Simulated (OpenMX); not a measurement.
# SiO2 (Cristobalite) (P4_12_12) in OpenMX: notebook, part 2 of 2

OpenMX 3.8.5. The steps go on from the part before.

## Step 3: Single point, LDA, 14.40 Å³/atom

Input file SiO2.dat:

```
System.CurrrentDirectory             ./
System.Name                          SiO2
DATA.PATH                            ./DFT_DATA13
level.of.stdout                      1
level.of.fileout                     0
Species.Number                       2
<Definition.of.Atomic.Species
  Si  Si7.0-s2p2d1           Si_CA13
  O   O6.0-s2p2d1            O_CA13
Definition.of.Atomic.Species>

Atoms.Number                         12
Atoms.SpeciesAndCoordinates.Unit     FRAC
<Atoms.SpeciesAndCoordinates
    1  Si    0.7989700000    0.2010300000    0.7500000000   2.000  2.000
    2  Si    0.7010300000    0.7010300000    0.5000000000   2.000  2.000
    3  Si    0.2010300000    0.7989700000    0.2500000000   2.000  2.000
    4  Si    0.2989700000    0.2989700000    0.0000000000   2.000  2.000
    5  O     0.1034700000    0.2398900000    0.8218700000   3.000  3.000
    6  O     0.2601100000    0.6034700000    0.0718700000   3.000  3.000
    7  O     0.8965300000    0.7601100000    0.3218700000   3.000  3.000
    8  O     0.7398900000    0.3965300000    0.5718700000   3.000  3.000
    9  O     0.6034700000    0.2601100000    0.9281300000   3.000  3.000
   10  O     0.7601100000    0.8965300000    0.6781300000   3.000  3.000
   11  O     0.3965300000    0.7398900000    0.4281300000   3.000  3.000
   12  O     0.2398900000    0.1034700000    0.1781300000   3.000  3.000
Atoms.SpeciesAndCoordinates>

Atoms.UnitVectors.Unit               Ang
<Atoms.UnitVectors
     4.9820000000    0.0000000000    0.0000000000
     0.0000000000    4.9820000000    0.0000000000
     0.0000000000    0.0000000000    6.9630000000
Atoms.UnitVectors>

scf.XcType                           LDA
scf.SpinPolarization                 off
scf.ElectronicTemperature            580.226
scf.energycutoff                     400.0
scf.maxIter                          100
scf.EigenvalueSolver                 band
scf.Kgrid                            7 7 5
scf.Mixing.Type                      rmm-diisk
scf.Init.Mixing.Weight               0.05
scf.Min.Mixing.Weight                0.001
scf.Max.Mixing.Weight                0.3
scf.Mixing.History                   25
scf.Mixing.StartPulay                8
scf.criterion                        1.0e-8
MD.Type                              nomd
```

Potentials or basis: OpenMX 2013 LDA set, Si7.0-s2p2d1, O6.0-s2p2d1, fixed grid of 60 × 60 × 84 points.

Command:

```
$ openmx SiO2.dat -nt 1 > SiO2.std
```

Results (log left out):

```
Free energy            : -4008.1576 eV
Largest force          : 0.496 eV/Å
Band gap on the k mesh : 6.02 eV, direct
Mulliken charges       : Si +1.03; O -0.51 e
```

Caveat: Mulliken charges move with the basis; an odd mesh through Γ misses points on the zone boundary, where band edges often lie; the cell was measured hot, at 340 K; the basis of atomic orbitals isn't converged, which shifts pressures, moduli and gaps.

## Step 4: Single point, LDA, 14.11 Å³/atom (volume scaled by 0.98)

Changes to SiO2.dat since step 3:

```diff
@@ -30,5 +30,5 @@
 <Atoms.UnitVectors
-     4.9820000000    0.0000000000    0.0000000000
-     0.0000000000    4.9820000000    0.0000000000
-     0.0000000000    0.0000000000    6.9630000000
+     4.9485627509    0.0000000000    0.0000000000
+     0.0000000000    4.9485627509    0.0000000000
+     0.0000000000    0.0000000000    6.9162670483
 Atoms.UnitVectors>
@@ -38,3 +38,2 @@
 scf.ElectronicTemperature            580.226
-scf.energycutoff                     400.0
 scf.maxIter                          100
@@ -50 +49,3 @@
 MD.Type                              nomd
+scf.Ngrid                            60 60 84
+scf.energycutoff                     400.0
```

Command:

```
$ openmx SiO2.dat -nt 1 > SiO2.std
```

It converged, with:

```yaml
Free_energy: -4008.0374 eV
Largest_force: 0.718 eV/Å
Band_gap_on_the_k_mesh: 6.14 eV, direct
Mulliken_charges: Si +1.02; O -0.51 e
```

Caveat: Mulliken charges move with the basis; an odd mesh through Γ misses points on the zone boundary, where band edges often lie; the cell was measured hot, at 340 K; the basis of atomic orbitals isn't converged, which shifts pressures, moduli and gaps.

## Step 5: Single point, LDA, 14.69 Å³/atom (volume scaled by 1.02)

Changes to SiO2.dat since step 4:

```diff
@@ -30,5 +30,5 @@
 <Atoms.UnitVectors
-     4.9485627509    0.0000000000    0.0000000000
-     0.0000000000    4.9485627509    0.0000000000
-     0.0000000000    0.0000000000    6.9162670483
+     5.0149943390    0.0000000000    0.0000000000
+     0.0000000000    5.0149943390    0.0000000000
+     0.0000000000    0.0000000000    7.0091139267
 Atoms.UnitVectors>
```

Command:

```
$ openmx SiO2.dat -nt 1 > SiO2.std
```

It converged, with:

```yaml
Free_energy: -4008.2000 eV
Largest_force: 0.307 eV/Å
Band_gap_on_the_k_mesh: 5.88 eV, direct
Mulliken_charges: Si +1.03; O -0.51 e
```

Caveat: Mulliken charges move with the basis; an odd mesh through Γ misses points on the zone boundary, where band edges often lie; the cell was measured hot, at 340 K; the basis of atomic orbitals isn't converged, which shifts pressures, moduli and gaps.

## Step 6: Single point, LDA, 13.83 Å³/atom (volume scaled by 0.96)

Changes to SiO2.dat since step 5:

```diff
@@ -30,5 +30,5 @@
 <Atoms.UnitVectors
-     5.0149943390    0.0000000000    0.0000000000
-     0.0000000000    5.0149943390    0.0000000000
-     0.0000000000    0.0000000000    7.0091139267
+     4.9146674217    0.0000000000    0.0000000000
+     0.0000000000    4.9146674217    0.0000000000
+     0.0000000000    0.0000000000    6.8688938694
 Atoms.UnitVectors>
```

Potentials or basis: OpenMX 2013 LDA set, Si7.0-s2p2d1, O6.0-s2p2d1, fixed grid of 60 × 60 × 84 points.

Command:

```
$ openmx SiO2.dat -nt 1 > SiO2.std
```

The run converged. Its results:

```yaml
Free_energy: -4007.8313 eV
Largest_force: 0.967 eV/Å
Band_gap_on_the_k_mesh: 6.26 eV, direct
Mulliken_charges: Si +1.02; O -0.51 e
```

Caveat: Mulliken charges move with the basis; an odd mesh through Γ misses points on the zone boundary, where band edges often lie; the cell was measured hot, at 340 K; the basis of atomic orbitals isn't converged, which shifts pressures, moduli and gaps.

## Step 7: Single point, LDA, 14.98 Å³/atom (volume scaled by 1.04)

Changes to SiO2.dat since step 6:

```diff
@@ -30,5 +30,5 @@
 <Atoms.UnitVectors
-     4.9146674217    0.0000000000    0.0000000000
-     0.0000000000    4.9146674217    0.0000000000
-     0.0000000000    0.0000000000    6.8688938694
+     5.0475601498    0.0000000000    0.0000000000
+     0.0000000000    5.0475601498    0.0000000000
+     0.0000000000    0.0000000000    7.0546289288
 Atoms.UnitVectors>
```

Command:

```
$ openmx SiO2.dat -nt 1 > SiO2.std
```

The run converged. Its results:

```yaml
Free_energy: -4008.1720 eV
Largest_force: 0.182 eV/Å
Band_gap_on_the_k_mesh: 5.75 eV, direct
Mulliken_charges: Si +1.03; O -0.52 e
```

Caveat: Mulliken charges move with the basis; an odd mesh through Γ misses points on the zone boundary, where band edges often lie; the cell was measured hot, at 340 K; the basis of atomic orbitals isn't converged, which shifts pressures, moduli and gaps.

## Step 8: Single point, LDA, 13.54 Å³/atom (volume scaled by 0.94)

Changes to SiO2.dat since step 7:

```diff
@@ -30,5 +30,5 @@
 <Atoms.UnitVectors
-     5.0475601498    0.0000000000    0.0000000000
-     0.0000000000    5.0475601498    0.0000000000
-     0.0000000000    0.0000000000    7.0546289288
+     4.8802979936    0.0000000000    0.0000000000
+     0.0000000000    4.8802979936    0.0000000000
+     0.0000000000    0.0000000000    6.8208580750
 Atoms.UnitVectors>
```

Command:

```
$ openmx SiO2.dat -nt 1 > SiO2.std
```

It converged, with:

* Free energy: -4007.5304 eV
* Largest force: 1.233 eV/Å
* Band gap on the k mesh: 6.38 eV, direct
* Mulliken charges: Si +1.02; O -0.51 e

Caveat: Mulliken charges move with the basis; an odd mesh through Γ misses points on the zone boundary, where band edges often lie; the cell was measured hot, at 340 K; the basis of atomic orbitals isn't converged, which shifts pressures, moduli and gaps; forces of over 1 eV/Å show positions far from the minimum, so gaps and moduli don't describe the material at rest.

## Step 9: Single point, LDA, 15.27 Å³/atom (volume scaled by 1.06)

Changes to SiO2.dat since step 8:

```diff
@@ -30,5 +30,5 @@
 <Atoms.UnitVectors
-     4.8802979936    0.0000000000    0.0000000000
-     0.0000000000    4.8802979936    0.0000000000
-     0.0000000000    0.0000000000    6.8208580750
+     5.0797110813    0.0000000000    0.0000000000
+     0.0000000000    5.0797110813    0.0000000000
+     0.0000000000    0.0000000000    7.0995640825
 Atoms.UnitVectors>
```

Potentials or basis: OpenMX 2013 LDA set, Si7.0-s2p2d1, O6.0-s2p2d1, fixed grid of 60 × 60 × 84 points.

Command:

```
$ openmx SiO2.dat -nt 1 > SiO2.std
```

Results (log left out):

* Free energy: -4008.0799 eV
* Largest force: 0.217 eV/Å
* Band gap on the k mesh: 5.60 eV, direct
* Mulliken charges: Si +1.04; O -0.52 e

Caveat: Mulliken charges move with the basis; an odd mesh through Γ misses points on the zone boundary, where band edges often lie; the cell was measured hot, at 340 K; the basis of atomic orbitals isn't converged, which shifts pressures, moduli and gaps.

## Step 10: Equation of state, LDA

Potentials or basis: OpenMX 2013 LDA set, Si7.0-s2p2d1, O6.0-s2p2d1, fixed grid of 60 × 60 × 84 points.

No new run: the results of the series are fitted here.

What came out:

| Property | Result |
| --- | --- |
| Equilibrium volume | 14.71 Å³/atom |
| Bulk modulus at fixed shape and positions | 165 GPa |
| Pressure derivative of the bulk modulus | 4.0 |

Energy against volume, from the lowest point:
```csv
volume (Å³/atom),energy (meV/atom)
13.538,55.81
13.826,30.73
14.114,13.55
14.402,3.54
14.690,0.00
14.978,2.34
15.266,10.01
```

Caveat: volumes in these bases differ from converged ones by about 1 %, for some elements by several; the cell was scaled at fixed shape and fractional positions, which overstates the stiffness of a crystal with free parameters, most of all of layers and chains; the cell was measured hot, at 340 K; the basis of atomic orbitals isn't converged, which shifts pressures, moduli and gaps.
